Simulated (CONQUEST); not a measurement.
The system is CdF2.

```
Cd F
1.0
     3.80989    0.00000    0.00000
     0.00000    3.80989    0.00000
     0.00000    0.00000    5.38800
Cd F
2 4
Direct
  0.00000 0.00000 0.00000
  0.50000 0.50000 0.50000
  0.00000 0.50000 0.25000
  0.50000 0.00000 0.75000
  0.00000 0.50000 0.75000
  0.50000 0.00000 0.25000
```

| Property | Result |
| --- | --- |
| Program | CONQUEST 1.3 |
| Task | single point |
| Functional | PBE |
| Potentials or basis | PseudoDojo NC PBE, DZP, grid cutoff 150 Ha |
| k mesh | 7 × 7 × 5 |
| Occupations | fermi-dirac, width 0.05 eV |
| Spin | no spin polarisation |

On this cell: pressure 6.5 GPa; largest force zero by symmetry; band gap on the k mesh 3.10 eV.

The same run follows on a disturbed copy (atoms moved at random, drawn with an rms of 0.05 Å):

```
CELL_PARAMETERS angstrom
3.80989 0.00000 0.00000
0.00000 3.80989 0.00000
0.00000 0.00000 5.38800
ATOMIC_POSITIONS crystal
Cd 0.01065 0.00104 0.00054
Cd 0.51065 0.50104 0.50054
F 0.00809 0.50628 0.25894
F 0.50809 0.00628 0.75894
F 0.49322 0.01844 0.25620
F 0.99322 0.51844 0.75620
```

Q: What does the disturbed cell give?

A: The energy moves by +9.1 meV/atom; pressure 7.0 GPa; largest force 0.464 eV/Å; band gap on the k mesh 3.11 eV.

Forces on the atoms (eV/Å):
```
Cd  -0.233  0.286  0.248
Cd  -0.233  0.286  0.248
F   -0.070  0.043 -0.179
F   -0.070  0.043 -0.179
F    0.299 -0.346 -0.079
F    0.299 -0.346 -0.079
```

The forces don't sum to zero, so they hold noise of the program's grid.

Caveats: the box holds several primitive cells, so bands are folded and the points are those of the box's own zone; an odd mesh through Γ misses points on the zone boundary, where band edges often lie; the basis of atomic orbitals isn't converged, which shifts pressures, moduli and gaps; the run breaks the cell's symmetry a little (some runs).

Run times: of two timed runs behind this (PBE single point), the shorter took 56 s of wall time and the longer 57 s, on one thread of Intel Xeon Platinum 8488C (Sapphire Rapids). Launch command: `Conquest`. The hosts were shared with other jobs, which can slow a run.
